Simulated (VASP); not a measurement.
Here is a VASP 6.6.1 calculation.

File INCAR:

```
  PREC = Accurate
  ENCUT = 520
  EDIFF = 1E-6
  ISMEAR = 0
  SIGMA = 0.1
  LREAL = False
  LASPH = True
  NELM = 100
  ALGO = Fast
  ISIF = 2
  LWAVE = False
  LCHARG = False
  GGA = PE
  NBANDS = 22
```

The input KPOINTS:

```
regular mesh
0
Gamma
  18 18 10
```

File POSCAR:

```
Ti2O
1.0
    2.9707984539      0.0000000000      0.0000000000
   -1.4853992269      2.5727869306      0.0000000000
    0.0000000000      0.0000000000      4.8530719656
Ti O
2 1
Direct
    0.6666666677      0.3333333323      0.2671613609
    0.3333333323      0.6666666677      0.7328386391
    0.0000000000      0.0000000000      0.0000000000
```

Potentials or basis: VASP PAW PBE potentials, release 64 (Ti_sv, O).

The run is started by

```console
$ cat potpaw_PBE.64/Ti_sv/POTCAR potpaw_PBE.64/O/POTCAR > POTCAR
$ mpirun -np 1 vasp_std > vasp.out
```

Q: Predict the largest force.

A: 0.040 eV/Å.

Q: Predict the pressure.

A: -0.7 GPa.

Q: Predict the band gap on the k mesh.

A: None (metal or under the smearing width).

Stress tensor (GPa, compression positive):
```
 0.22  0.00  0.00
 0.00  0.22  0.00
 0.00  0.00 -2.46
```

Caveat: semilocal functionals often make such compounds metallic where correlation or magnetic order opens a gap, which also shifts bond lengths.

The PBE single point behind this (3 atoms in its input) took 4.5 min on one MPI rank of Intel Xeon 6975P-C (Granite Rapids). The host was shared, so the time is rough.
